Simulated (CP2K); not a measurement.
**CrSBr in CP2K: the effect of starting spin order**

CrSBr:

```
CELL_PARAMETERS angstrom
3.54046 0.00000 0.00000
0.00000 4.75547 0.00000
0.00000 0.00000 8.39404
ATOMIC_POSITIONS crystal
Br 0.50000 0.50000 0.33404
Br 0.00000 0.00000 0.66596
Cr 0.00000 0.50000 0.12126
Cr 0.50000 0.00000 0.87874
S 0.00000 0.00000 0.07050
S 0.50000 0.50000 0.92950
```

The cell is a database's computed one.

Alike in all runs:

```yaml
Program: CP2K 2026.2
Task: single point
Functional: LDA
Potentials_or_basis: GTH_POTENTIALS Br GTH-PADE-q7, Cr GTH-PADE-q14, S GTH-PADE-q6; DZVP-MOLOPT-PBE-GTH, DZVP-MOLOPT-SR-GTH basis
Density_cutoff: 6803 eV
k_mesh: 6 × 5 × 3
Occupations: fermi-dirac, width 0.05 eV
```

```csv
starting spin order,energy over the lowest run (meV/atom),largest force (eV/Å),final net moment (μB),final largest site moment (μB)
ferromagnetic,0.0,0.42,6.00,3.21
"ferromagnetic start, larger moments",0.0,0.42,6.00,3.21
antiferromagnetic,22.9,0.44,0.00,3.11
non-magnetic,459.1,0.87,0.00,0.00
ferrimagnetic,?,?,?,?
spin-polarised from zero moments,459.1,0.87,0.00,0.00
```

Q: What does the run with starting spin order ferrimagnetic give?

A: Energy over the lowest run 245.6 meV/atom; largest force 0.85 eV/Å; final net moment 2.93 μB; final largest site moment 3.21 μB.

Timing: 6 timed runs behind this (LDA single point; inputs of 6 atoms) took 8.4 to 73 s of wall time each (median 15 s), on 4 MPI ranks of Arm Neoverse V2. Launch command: `OMP_NUM_THREADS=1 mpirun -n 4 cp2k.psmp -i crsbr_scf.inp -o crsbr_scf.out`. The hosts were shared with other jobs.
